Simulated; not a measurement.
The following input was run with an electronic-structure code.

```yaml
crystal:
  lattice:
    - [3.7659260006, 0.0, 0.0]
    - [0.0, 3.7659260006, 0.0]
    - [0.0, 0.0, 3.7659260006]
  atoms:
    - { symbol: Mg, position: [0.0, 0.0, 0.0] }
    - { symbol: Tl, position: [0.5, 0.5, 0.5] }
basis:
  ecutwfc: 420
kpoints:
  mp_grid: { grid: [12, 12, 12] }
hamiltonian:
  xc: pbe
scf:
  occupations: { method: gaussian, width: 0.1 }
output:
  forces: true
  stress: true
  eigenvalues: true
```

Launched with
```bash
dft run input.yaml --threads 1 --pin off --max-ram 2560MiB --backend cpu --events-out ev --progress --plain --runs-dir out
```

Level of theory: DFT PBE, scalar-relativistic, plane waves, PAW.

Abridged output:

```
Pseudopotentials: kind: paw
Pseudopotential: Mg, paw, valence charge 10, recommended cutoff 420 eV (normal)
Pseudopotential: Tl, paw, valence charge 13, recommended cutoff 420 eV (normal)
Functional definition: PBE
Crystal: 2 atoms, lattice volume = 53.409 Å³
Basis set: ecut = 420 eV, 1021 PW (Γ), exchange–correlation on 54×54×54 points (8 copies of the dense FFT grid, shifted against one another)
Bands: 16, of which v1, the nominal top of the filled ones, is band 12 counted from 1 (11 counted from 0)
Symmetry: 48 space group operations
Space group: Pm-3m (ITA 221), of the structure as read, at distance tolerance 3.8e-5 Å
k-points: 84 of 1728
Initial density: superposition of atomic densities (neutral atoms: chi_scale 0, normalization atom), corrected by the library's trained network
Initial wavefunctions: pseudopotential atomic-orbital guess
Functional: x = pbe(κ = 0.804, μ = 0.21951497), c = pbe(β = 0.06672455)
SCF iter   1: F=—  HF=-13368.018561 eV  |F-HF|=—  |Δ(HF+E_count)|=         —  Δρ=1.34e-3  dr2=1.98e-3  ethr=1.77e-3  ⟨swp⟩=5.5  Hψ=6637  notcnv=0
SCF iter   2: F=—  HF=-13368.017228 eV  |F-HF|=—  |Δ(HF+E_count)|=   1.33e-3  Δρ=6.96e-4  dr2=6.25e-4  ethr=8.59e-6  ⟨swp⟩=2.2  Hψ=2696  notcnv=0
SCF iter   3: F=—  HF=-13368.017081 eV  |F-HF|=—  |Δ(HF+E_count)|=   1.47e-4  Δρ=3.32e-4  dr2=1.32e-4  ethr=2.72e-6  ⟨swp⟩=1.9  Hψ=1578  notcnv=0
SCF iter   4: F=—  HF=-13368.017031 eV  |F-HF|=—  |Δ(HF+E_count)|=   5.04e-5  Δρ=1.12e-4  dr2=1.38e-5  ethr=5.72e-7  ⟨swp⟩=2.0  Hψ=1457  notcnv=0
SCF iter   5: F=—  HF=-13368.016993 eV  |F-HF|=—  |Δ(HF+E_count)|=   3.80e-5  Δρ=2.34e-5  dr2=1.20e-7  ethr=6.00e-8  ⟨swp⟩=2.1  Hψ=1661  notcnv=0
SCF iter   6: F=-13368.016993 eV  HF=-13368.016993 eV  |F-HF|=4.58e-10  |Δ(HF+E_count)|=   1.72e-7  Δρ=3.41e-6  dr2=5.20e-9  ethr=4.35e-10  ⟨swp⟩=6.1  Hψ=5825  notcnv=0
SCF 1 converged in 6 iterations: F = -13368.016993 eV  dr2 = 5.20e-9
SCF converged after 6 iterations
Free energy (F): -13368.016993 eV
Harris-Foulkes:  -13368.016993 eV  (|F-HF|=4.58e-10)
Internal energy: -13368.013477 eV  (E = F + TS)
E sigma→0 (E₀):  -13368.015235 eV
Entropy (-TS):   -0.003516 eV (-1.758 meV/atom)
Fermi energy:    8.031558 eV
--- Per-component energies (eV) ---
  E_band       = -362.529588
  E_kinetic    = 408.083383
  E_local      = -2527.057942  (includes V_loc(G=0)·N_el)
  E_nonlocal   = 412.445095
  E_hartree    = 912.616493
  E_xc         = -258.760346
  E_vxc        = -178.418388  (∫ρ·V_xc dr)
  E_paw        = -10457.542231  (= ΣΔE_a)
  E_vpaw       = -302.816420  (= ΣTr[D̂ρ^β])
  E_aug_tail   = 0.000031  (compensation charges beyond the density's cutoff)
  E_ewald      = -1857.797961
  E_smearing   = -0.003516  (= −TS)
--- Forces (eV/Å), atoms counted from 1 ---
  atom   1  Mg     0.00000000     0.00000000     0.00000000
  atom   2  Tl     0.00000000     0.00000000     0.00000000
--- Stress (GPa, compression-positive) ---
       -1.660458       0.000000       0.000000
        0.000000      -1.660458       0.000000
        0.000000       0.000000      -1.660458
  P = ⅓ Tr σ = -1.6605 GPa (-16.605 kbar)
--- Band table (eV; the first three rows and the last of 84) ---
  k-point 0: bands = ["-68.6809", "-35.4349", "-35.4349", "-35.4349", "-3.5658", "-3.5658", "-3.3085", "-3.3085", "-3.3085", "-0.9086", "10.3567", "10.3567", "10.3567", "10.6114", "13.1126", "13.1126"]
  k-point 1: bands = ["-68.6809", "-35.4350", "-35.4349", "-35.4349", "-3.5642", "-3.5506", "-3.3149", "-3.3149", "-3.3078", "-0.8352", "9.1164", "10.4408", "10.4408", "11.2960", "13.1535", "13.8481"]
  k-point 2: bands = ["-68.6809", "-35.4354", "-35.4349", "-35.4349", "-3.5599", "-3.5100", "-3.3325", "-3.3325", "-3.3059", "-0.6149", "7.6390", "10.6883", "10.6883", "11.6774", "13.2739", "15.4844"]
  k-point 83: bands = ["-68.6807", "-35.4367", "-35.4367", "-35.4367", "-3.5288", "-3.5288", "-3.5288", "-3.1554", "-3.1554", "4.1573", "7.9574", "7.9574", "7.9574", "9.8119", "9.9659", "9.9659"]
```

The run converged.

The run took 3.9 s on 1 thread of Arm Neoverse V1, on a shared host, peak memory 0.33 GiB.

Spin–orbit coupling is left out, which can shift energies with elements as heavy as these.